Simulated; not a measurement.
Crystal: Bi2Te2Se.

```
CELL_PARAMETERS angstrom
2.16097 1.24764 10.58557
-2.16097 1.24764 10.58557
0.00000 -2.49527 10.58557
ATOMIC_POSITIONS crystal
Bi 0.39172 0.39172 0.39172
Bi 0.60828 0.60828 0.60828
Te 0.78040 0.78040 0.78040
Te 0.21960 0.21960 0.21960
Se 0.00000 0.00000 0.00000
```

The cell is a database's computed one.

Base run:

* Program: an electronic-structure code
* Functional: revPBE
* Potentials or basis: all-electron LAPW, scalar-relativistic
* Cutoff: 190 eV (chosen from the basis error)
* Basis error allowed: 0.002 eV/atom
* k mesh: 7 × 7 × 7
* Occupations: fermi-dirac, width 0.05 eV
* Spin: no spin polarisation

Its results: band gap on the k mesh 0.53 eV, direct; pressure 1.9 GPa; largest force 0.165 eV/Å.

Question: The run is repeated on the same cell with these changes: functional from revPBE to PBEsol. What comes out?

Answer: Band gap on the k mesh 0.41 eV, direct; pressure -1.4 GPa; largest force 0.051 eV/Å.

PBEsol binds more tightly than revPBE, so the same cell stands under less pressure.

Caveats: spin-orbit coupling is left out, which as a rule narrows the gap of such compounds by several tenths of an eV.

Wall times with 5 atoms in the input: revPBE band structure, 12 s; PBEsol band structure, 12 s. They ran on 4 threads of AMD EPYC 9R45 (Zen 5). The times give a sense of scale, and aren't a controlled comparison. The hosts were shared, and the program was a development build.
